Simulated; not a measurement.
PtSe2 (Sudovikovite):

```
Pt Se
1.0
     3.72400    0.00000    0.00000
    -1.86200    3.22508    0.00000
     0.00000    0.00000    5.06200
Pt Se
1 2
Direct
  0.00000 0.00000 0.00000
  0.66667 0.33333 0.75000
  0.33333 0.66667 0.25000
```

| Property | Result |
| --- | --- |
| Program | unnamed code |
| Task | relaxation of cell and atoms |
| Functional | PBE |
| Potentials or basis | built-in PAW |
| Cutoff | 420 eV (not typed: the program's choice for these potentials) |
| k mesh | 8 × 8 × 5 |
| Occupations | fermi-dirac, width 0.05 eV |
| Spin | no spin polarisation |

At the start: volume 20.27 Å³/atom.

Where does the relaxation end?

It ends after 20 steps and the volume is 26.62 Å³/atom (+31.4 %); space group P-3m1 (No. 164, to 0.05 Å).

The path:
```
step  energy change (eV)  largest force (eV/Å)  volume (Å³)
   1              0.0000                0.5919        60.80
   2             -0.0561                0.2009        68.25
   3             -0.0855                0.0907        66.42
   4             -0.0908                0.0169        66.89
   5             -0.0957                0.0965        68.46
   6             -0.0981                0.0818        70.09
   7             -0.0990                0.0056        70.46
   8             -0.1049                0.0078        70.46
   9             -0.1073                0.0076        71.53
  10             -0.1112                0.0406        74.31
  11             -0.1119                0.0209        75.14
  12             -0.1117                0.0302        77.31
  13             -0.1120                0.0006        76.91
  14             -0.1121                0.0007        76.71
  15             -0.1138                0.0000        76.71
  16             -0.1140                0.0009        77.52
  17             -0.1140                0.0125        79.34
  18             -0.1140                0.0000        79.70
  19             -0.1140                0.0002        79.86
  20             -0.1144                0.0001        79.86
```

Final structure:
```cif
data_structure
_symmetry_space_group_name_H-M 'P 1'
_symmetry_Int_Tables_number 1
_cell_length_a 3.7512
_cell_length_b 3.7512
_cell_length_c 6.5528
_cell_angle_alpha 90.000
_cell_angle_beta 90.000
_cell_angle_gamma 120.000
_cell_volume 79.86
loop_
_atom_site_label
_atom_site_type_symbol
_atom_site_fract_x
_atom_site_fract_y
_atom_site_fract_z
_atom_site_occupancy
Pt1 Pt 0.00000 0.00000 0.00000 1
Se1 Se 0.66667 0.33333 0.80056 1
Se2 Se 0.33333 0.66667 0.19944 1
```

Caveat: the volume moved by over 15 %; the plane-wave basis is chosen anew once the cell has moved, so the energies of steps on either side of that aren't comparable; this functional lacks dispersion, which binds the layers, so the pressure and a relaxed spacing across them are unreliable, and here the layers came unbound; the volume moved by +31 % from the deposited cell, more than functionals usually miss.

A run of the PBE cell relaxation behind this (3 atoms in its input) took 50 s of wall time on 2 threads of Intel Xeon Platinum 8259CL (Skylake/Cascade Lake), with a peak memory of 0.48 GiB. Command: `dft run input.yaml --threads 2 --pin off --max-ram 5632MiB --backend cpu --events-out ev --progress --plain --runs-dir out`. The host was shared, and the program was a development build.
